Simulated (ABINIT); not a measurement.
Here is an ABINIT 10.8.3 (patched build) calculation.

Contents of run.abi:

```
# Datasets: one volume each
ndtset 7
getwfk -1
scalecart1 3*0.9795861087
scalecart2 3*0.9864848297
scalecart3 3*0.9932883884
scalecart4 3*1.0000000000
scalecart5 3*1.0066227096
scalecart6 3*1.0131594038
scalecart7 3*1.0196128224

# Pseudopotentials
pp_dirpath "./"
pseudos "Ti.LDA_PW-JTH.xml"

# Structure
acell 3*1.0 Angstrom
rprim
    -1.6410000000     1.6410000000     1.6410000000
     1.6410000000    -1.6410000000     1.6410000000
     1.6410000000     1.6410000000    -1.6410000000
ntypat 1
znucl 22
natom 1
typat 1
xred
     0.0000000000     0.0000000000     0.0000000000

# Plane-wave basis
ecut 10.0
pawecutdg 20.0

# k points
kptopt 1
ngkpt 11 11 11
nshiftk 1
shiftk 0.0 0.0 0.0

# Exchange and correlation
ixc 7

# Bands and occupations
nband 10
occopt 3
tsmear 0.05 eV

# SCF cycle
nstep 100
tolvrs 1.0e-9

# Output
iomode 3
prtwf 1
prtden 0
prteig 0
prtebands 0
enunit 1
```

Potentials or basis: JTH PAW LDA v2.0.

Command:

```console
$ abinit run.abi > log 2>&1
```

Q: What does it give for the equilibrium volume?

A: 15.90 Å³/atom (rough: see the caveat).

Q: Predict the bulk modulus.

A: 133 GPa (rough).

Energy against volume, from the lowest point:
```
volume (Å³/atom)  energy (meV/atom)
          16.616               0.00
          16.969              12.68
          17.323              32.93
          17.676              55.89
          18.030              81.10
          18.383             109.93
          18.737             143.07
```

Caveat: the cutoff is too short for stress, so the log's stress isn't used; pressures at fixed basis lie under the slope of the energies; the fit is doubtful: noisy points or a state that changes with volume; the minimum lies near or beyond the end of the volumes run.

Timing: the LDA equation of state behind this took 15 s of wall time on one thread of Arm Neoverse V1. The host was shared with other jobs, which can slow a run.
